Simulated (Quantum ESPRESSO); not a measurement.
Runs of Quantum ESPRESSO 7.5 on CrBr2. Symmetry: C2/m, No. 12, monoclinic system. Conventional cell: a = 7.489 Å, b = 3.662 Å, c = 6.507 Å, α = 90.00°, β = 96.41°, γ = 90.00°. Br (site symmetry m) has 2 Cr at 2.55 Å as nearest neighbours. Around Cr (site symmetry 2/m) lie 4 Br at 2.55 Å. The cell is a database's computed one.

```tsv
task	level	potentials or basis	cell	form of the LDA correlation	gap on the mesh (eV)	pressure (GPa)	moment (μB)	largest force (eV/Å)
single point	PBEsol	GBRV 1.5 PBEsol	as given	-	0.39	-2.3	4.00	0.38
single point	PBEsol	GBRV 1.5 PBEsol	atoms moved at random, drawn with an rms of 0.05 Å	-	0.33	-2.7	4.00	0.58
band structure	LDA	GBRV 1.5 LDA	as given	PZ81	0.26	-4.1	4.00	(a)
band structure	PBEsol	GBRV 1.5 PBEsol	as given	-	0.39	-2.3	4.00	0.38
```

Alike in all rows: spin collinear, ferromagnetic start; k mesh 8 × 8 × 4; cutoff (eV) 612; smearing fermi-dirac 0.05 eV.

**Question.** Estimate the missing entries.

**Answer.** (a) 0.56.

Caveats: this functional lacks dispersion, which binds the layers, so the pressure and a relaxed spacing across them are unreliable (some runs); some levels on the path didn't converge (some runs).

A k mesh can miss the band edges, and the runs leave out spin-orbit coupling on Br.

Runs at the PBE level aren't shown here.

Wall-clock times with 3 atoms in the input: LDA band structure, 2.9 min; PBEsol single point (2 runs), 2.9 to 4.1 min each; PBEsol band structure, 6.1 min. They ran on 2 MPI ranks of Arm Neoverse V2 or Intel Xeon Platinum 8259CL (Skylake/Cascade Lake). This isn't a like-for-like benchmark. The hosts were shared, so the times are rough.
